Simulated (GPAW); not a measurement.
A run of GPAW 26.7.0 is set up as follows.

Contents of run.py:

```python
from ase.calculators.mixing import SumCalculator
from ase.filters import FrechetCellFilter
from ase.io import read, write
from ase.optimize import FIRE
from dftd3.ase import DFTD3
from gpaw import GPAW, PW

atoms = read('NiO.xyz')
atoms.set_initial_magnetic_moments([1.0, 0.0])

calc = GPAW(mode=PW(800),
            xc='RPBE',
            kpts={'size': (11, 11, 11), 'gamma': True},
            occupations={'name': 'fermi-dirac', 'width': 0.05},
            nbands=22,
            convergence={'density': 1e-05, 'forces': 0.0001},
            maxiter=150,
            txt='gpaw.txt')
atoms.calc = SumCalculator([calc, DFTD3(method='rpbe', damping='d3bj')])
opt = FIRE(FrechetCellFilter(atoms), trajectory='relax.traj', logfile='-')
done = opt.run(fmax=0.01, steps=100)
calc.write('gs.gpw')
write('result.traj', atoms)
print('Converged:', done)
print('Cell:', atoms.cell.cellpar().round(4))
print('Volume:', round(atoms.get_volume(), 4))
print(atoms.get_scaled_positions().round(5))
```

NiO.xyz

```xyz
2
Lattice="0.0000000000 2.0859016414 2.0859016414 2.0859016414 0.0000000000 2.0859016414 2.0859016414 2.0859016414 0.0000000000" Properties=species:S:1:pos:R:3 pbc="T T T"
Ni     0.0000000000      0.0000000000      0.0000000000
O      2.0859016414      2.0859016414      2.0859016414
```

Potentials or basis: the program's PAW data sets (release 1.2.1) made for this functional, pw.

The run is started by

```sh
$ OMP_NUM_THREADS=1 python run.py
```

Problem. Predict the band gap on the k mesh.

Solution. None (metal or under the smearing width).

Problem. What does it give for the relaxed volume?

Solution. 9.12 Å³/atom.

Problem. Predict the net moment.

Solution. 1.82 μB per cell.

Problem. What does it give for the space group after relaxing (to 0.05 Å)?

Solution. Fm-3m (No. 225).

The path:
```
step  energy change (eV)  largest force (eV/Å)  pressure (GPa)  volume (Å³)
   1              0.0000                0.0000            1.81        18.15
   2             -0.0003                0.0000            1.27        18.18
   3             -0.0007                0.0000            0.36        18.23
   4             -0.0007                0.0000           -0.63        18.28
   5             -0.0008                0.0000           -0.59        18.28
   6             -0.0007                0.0000           -0.50        18.27
   7             -0.0008                0.0000           -0.38        18.27
   8             -0.0008                0.0000           -0.22        18.26
   9             -0.0008                0.0000           -0.05        18.25
```

Caveat: each step starts from the last one's moments, so a moment once lost doesn't come back; the stock nickel data set gives pressures a few GPa off other programs; the real-space grid changes only in steps as the cell moves; a cell with one magnetic atom can't hold antiferromagnetic order, which such compounds often take; semilocal functionals often make such compounds metallic where correlation or magnetic order opens a gap, which also shifts bond lengths; pairwise dispersion overbinds metals, which lowers pressure and volume. With open d or f shells a metallic result of RPBE can be an artefact of self-interaction; +U or a hybrid may open a gap.

Time and hardware: the RPBE+D3(BJ) cell relaxation behind this (2 atoms in its input) took 5.1 min (wall time) on one thread of Arm Neoverse V1. The host was shared with other jobs.
